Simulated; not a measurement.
Runs of the program on InSe. Symmetry: R3m, No. 160, trigonal system. Conventional cell: a = 4.000 Å, b = 4.000 Å, c = 25.320 Å, α = 90.00°, β = 90.00°, γ = 120.00°. In (site symmetry 3m) has 3 Se at 2.63 Å and 1 In at 2.82 Å as nearest neighbours. In (site symmetry 3m) is surrounded by 3 Se at 2.64 Å and 1 In at 2.82 Å. Se (site symmetry 3m) is surrounded by 3 In at 2.63 Å. Around Se (site symmetry 3m) lie 3 In at 2.64 Å.

| task | level | cutoff (eV) | gap on the mesh (eV) | pressure (GPa) | V0 of scaled cells (Å³/atom) | B0 (GPa) | largest force (eV/Å) |
| --- | --- | --- | --- | --- | --- | --- | --- |
| band structure | LDA | 251 | 0.22 | -1.5 | - | - | 0.24 |
| equation of state | LDA | - | - | - | 28.41 | 55 | - |
| equation of state | r2SCAN | - | - | - | (b) | 51 | - |
| band structure | PBEsol | 251 | (a) | 0.2 | - | - | 0.30 |
| band structure | r2SCAN | 251 | 0.88 | 1.1 | - | - | 0.24 |

Alike in all rows: potentials or basis all-electron LAPW, scalar-relativistic; no spin polarisation; cell as given; k mesh 8 × 8 × 8; smearing fermi-dirac 0.05 eV; basis error allowed 0.002 eV/atom.

Fill in the values left out.

(a) 0.35; (b) 29.84.

Caveats: spin-orbit coupling is left out, which moves the levels of the heavy elements (some runs); the cell was scaled at fixed shape and fractional positions, which overstates the stiffness of a crystal with free parameters, most of all of layers and chains (some runs).

A k mesh can miss the band edges, and the runs leave out spin-orbit coupling on In, Se.

Wall-clock times with 4 atoms in the input: LDA band structure, 82 s; PBEsol band structure, 89 s; r2SCAN band structure, 95 s; LDA equation of state, 7.5 min; r2SCAN equation of state, 8.6 min. They ran on 2 threads of Arm Neoverse V2 or Intel Xeon Platinum 8375C (Ice Lake). The times give a sense of scale, and aren't a controlled comparison. The hosts were shared, and the program was a development build.
